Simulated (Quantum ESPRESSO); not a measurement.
Crystal: SiO2.

```
Si O
1.0
     4.23317    0.00000    0.00000
     0.00000    4.23317    0.00000
     0.00000    0.00000    2.69349
Si O
2 4
Direct
  0.00000 0.00000 0.00000
  0.50000 0.50000 0.50000
  0.80684 0.19316 0.50000
  0.30684 0.30684 0.00000
  0.19316 0.80684 0.50000
  0.69316 0.69316 0.00000
```

The cell comes from a database or a generator and needn't be the stable form of this composition.

Base run:

| Item | Value |
| --- | --- |
| Program | Quantum ESPRESSO 7.5 |
| Functional | LDA |
| Potentials or basis | GBRV 1.5 LDA |
| Cutoff | 612 eV |
| Density cutoff | 4898 eV |
| k mesh | 4 × 4 × 8, shifted |
| Occupations | fermi-dirac, width 0.05 eV |
| Spin | no spin polarisation |

Its results: pressure -13.5 GPa; largest force 0.119 eV/Å; electronic dielectric tensor (diagonal) 3.44, 3.44, 3.62.

The run is repeated on the same cell with these changes: functional from LDA to PBEsol; potentials or basis from GBRV 1.5 LDA to GBRV 1.5 PBEsol. What comes out?

Pressure -6.4 GPa; largest force 0.028 eV/Å; electronic dielectric tensor (diagonal) 3.45, 3.45, 3.63.

Caveats: the cell is more than 3 GPa from zero pressure, which shifts response properties.

Time and hardware: of two timed runs behind this (inputs of 6 atoms), the shorter took 4 min of wall time and the longer 4.2 min, on one thread of Intel Xeon at 2.5 GHz (Skylake/Cascade Lake). The hosts were shared with other jobs, which can slow a run.
